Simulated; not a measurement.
Electric field gradients in NaYSe$_{2}$

```
Na Y Se
1.0
     2.06186    1.19041    6.92216
    -2.06186    1.19041    6.92216
     0.00000   -2.38083    6.92216
Na Y Se
1 1 2
Direct
  0.00000 0.00000 0.00000
  0.50000 0.50000 0.50000
  0.75596 0.75596 0.75596
  0.24404 0.24404 0.24404
```

Atoms are numbered in the order listed.

The cell is the one relaxed in the Materials Project (mp-999448), not relaxed further here; entries there can be hypothetical.

Levels of theory: DFT, PBE, all-electron PAW with datasets made for the crystal, scalar-relativistic; DFT, PBE, PAW with the program's default frozen-core files, scalar-relativistic.

For the crystal-made all-electron datasets (AE datasets): a Γ-centred 9×9×9 k mesh, Fermi–Dirac smearing of 0.01 eV, cutoff 200 eV (chosen by the program for this cell), no spin polarisation. PAW takes a cutoff of 420 eV at this cell. The runs share mesh, smearing and spin set-up.

Spin–orbit coupling is left out, which moves gradients at and beside heavy atoms by some per cent and at worst by a factor of two.

Vzz is the principal value of largest size of the traceless field-gradient tensor, in 10²¹ V/m², and η = (Vxx − Vyy)/Vzz with |Vzz| ≥ |Vyy| ≥ |Vxx|.

| site | site symmetry | Vzz (η), AE datasets | Vzz (η), PAW |
| --- | --- | --- | --- |
| Na1 | -3m | -0.12 (η = 0.00) | -0.12 (η = 0.00) |
| Y2 | -3m | 0.64 (η = 0.00) | 0.65 (η = 0.00) |
| Se3 | 3m | 0.02 (η = 0.00) | 0.02 (η = 0.00) |

The Cartesian tensor at Y2 from AE datasets, in 10²¹ V/m²:

```
-0.32  0.00  0.00
 0.00 -0.32  0.00
 0.00  0.00  0.64
```

Timing: of two timed runs behind this (inputs of 4 atoms), the shorter took 37 s of wall time and the longer 54 s, on one thread (processor not recorded). Launch command: `dft run input.yaml --threads 1 --pin off --max-ram 3072MiB --backend cpu --events-out ev --progress --plain --runs-dir out`. The program was a development build.
